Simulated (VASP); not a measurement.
# Relaxation of the cell: compounds in the rock-salt structure

revPBE, VASP 6.6.1. Relaxation passes: 2. Cutoff, mesh and other numerical settings are chosen for each system.

| System | Volume (Å³) |
|---|---|
| LiH | 16.660 |
| CaS | 47.700 |
| CdS | 41.862 |
| BaS | 68.188 |
| RbCl | 81.037 |
| PbSe | 61.579 |

Limits: Not each of these compounds or elements is stable in this structure.

## Input for PbSe

INCAR.step1:
```
GGA = RE
ISMEAR = 0
SIGMA = 0.03
LWAVE = F
LCHARG = F
NSW = 60
PREC = Accurate
LASPH = T
LREAL = F
ALGO = Normal
EDIFF = 1E-7
NELM = 120
GGA_COMPAT = F
IBRION = 2
ISIF = 3
EDIFFG = -0.005
NELMIN = 4
ENCUT = 500
EFERMI = MIDGAP
```

INCAR.step3, as INCAR.step1 but for:
```
- NSW = 60
- IBRION = 2
- ISIF = 3
- EDIFFG = -0.005
- NELMIN = 4
+ ISIF = 2
```

KPOINTS:
```
k-points
0
Gamma
  6 6 6
```

POSCAR.step1:
```
PbSe
1.0
    0.0000000000      3.0606500000      3.0606500000
    3.0606500000      0.0000000000      3.0606500000
    3.0606500000      3.0606500000      0.0000000000
Pb Se
1 1
Direct
    0.0000000000      0.0000000000      0.0000000000
    0.5000000000      0.5000000000      0.5000000000
```

Commands (each step's output is kept before the next begins):
```
cat potpaw_PBE.64/Pb_d_GW/POTCAR potpaw_PBE.64/Se_GW/POTCAR > POTCAR
cp INCAR.step1 INCAR
cp POSCAR.step1 POSCAR
mpirun -np 1 vasp_std > vasp.out
cp CONTCAR POSCAR
mpirun -np 1 vasp_std > vasp.out
cp CONTCAR POSCAR
cp INCAR.step3 INCAR
mpirun -np 1 vasp_std > vasp.out
```

Run times: 6 timed runs behind this (revPBE cell relaxation; inputs of 2 atoms) took 14 s to 2.9 min of wall time each (median 66 s), on one MPI rank of various Intel Xeon processors. The hosts were shared with other jobs, which can slow a run.
